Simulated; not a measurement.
# CdTe: Cd vacancy

Computed with a plane-wave PAW code (scalar-relativistic, PAW set soft_2): PBE, collinear spin, 420 eV cutoff, k-mesh 2×2×2 shifted by half a step.

The relaxed host crystal (Kohn–Sham gap 0.58 eV over the whole zone):

```cif
data_structure
_symmetry_space_group_name_H-M 'P 1'
_symmetry_Int_Tables_number 1
_cell_length_a 4.6811
_cell_length_b 4.6811
_cell_length_c 4.6811
_cell_angle_alpha 60.000
_cell_angle_beta 60.000
_cell_angle_gamma 60.000
_cell_volume 72.53
loop_
_atom_site_label
_atom_site_type_symbol
_atom_site_fract_x
_atom_site_fract_y
_atom_site_fract_z
_atom_site_occupancy
Cd1 Cd 0.00000 0.00000 0.00000 1
Te1 Te 0.25000 0.25000 0.25000 1
```

Supercell of 32 atoms, rows of the matrix [[-1,-1,3],[-1,-1,-1],[3,-1,-1]] times the cell vectors; Cd vacancy at (0.000, 0.000, 0.000) in fractions of the cell above. Atoms are relaxed at the host's cell, from a start shaken by 0.03 Å near the defect; charged cells sit in a uniform background.

The defect was relaxed in the charges 0, -1, -2. Distances from the empty Cd site (Å), by shell of the perfect crystal:

| shell | perfect crystal | state A | state B | state C |
| --- | --- | --- | --- | --- |
| 4 Te | 2.87 | 2.64 | 2.66 | 2.71 |

| state | moment of the cell (μB) | gap of the cell on the mesh (eV) | carriers |
| --- | --- | --- | --- |
| A | 0.00 | 2.02 | none in the bands |
| B | 1.00 | 0.00 | in a band of the host or near its edge |
| C | 2.00 | 0.00 | in a band of the host or near its edge |

On this mesh the host's own supercell has a gap of 2.17 eV.

Q: Which state has which charge?

A: A has charge -2; B has charge -1; C has charge 0.

Q: What do these numbers say about the valence and the carriers?

A: At charges 0 and -1 a carrier lies in a band of the host or at its edge (levels aligned by the semicore states), so it isn't shown to be bound to the defect (semilocal functionals spread carriers too far and can miss a bound one), and no level is taken from those states.

No formation energy is given, since the neutral cell holds a carrier in a band.

Relaxed cell at charge -2:

```
CdTe V_Cd charge -2
1.0
     6.6200    6.6200   -6.6200
    -6.6200   -6.6200   -6.6200
    -6.6200    6.6200    6.6200
Cd Te
15 16
Direct
  0.4877 0.4967 0.0003
  0.7504 0.2503 0.0002
  0.7504 0.7503 0.5003
  0.9969 0.7504 0.2376
  0.2504 0.4969 0.2378
  0.5038 0.2412 0.2536
  0.7412 0.0037 0.2537
  0.9968 0.9877 0.0002
  0.4877 0.7502 0.7467
  0.7596 0.5130 0.7629
  0.0129 0.5128 0.5093
  0.2504 0.2503 0.5003
  0.5039 0.0039 0.4910
  0.0131 0.2595 0.7630
  0.2503 0.9874 0.7467
  0.2504 0.5198 0.0004
  0.4987 0.2484 0.0002
  0.7486 0.9986 0.0002
  0.7521 0.5003 0.5019
  0.0021 0.5021 0.2502
  0.2503 0.2485 0.2485
  0.4809 0.9809 0.2307
  0.7486 0.7502 0.2485
  0.0199 0.7503 0.0002
  0.5004 0.5020 0.7520
  0.7522 0.2521 0.7503
  0.0004 0.2520 0.5019
  0.2505 0.9986 0.4986
  0.4987 0.7505 0.4986
  0.0021 0.0003 0.7520
  0.2504 0.7502 0.7697
```

Caveats: at charge -2: net starting moment lost; semilocal functionals make gaps too small, which shifts levels too; small supercell, so energies and levels can be off by tenths of an eV; one random start near the defect, so other minima are possible.

Time and hardware: 7 of the runs behind this took 1.4 s to 6.2 min of wall time each (median 15 s), on 8 threads of Arm Neoverse V2. Among them: PBE cell relaxation (2 atoms), 2.2 s; PBE phonon run, 10 s; PBE single point (32 atoms), 15 s; PBE relaxation (3 runs, 31 atoms), 5.4 to 6.2 min each. Launch command: `dft run input.yaml --threads 8 --pin off --max-ram 16384MiB --backend cpu --events-out ev --progress --plain --runs-dir out`. The times give a sense of scale, and aren't a controlled comparison. The machines were shared, so the times are rough. The program was a development build.
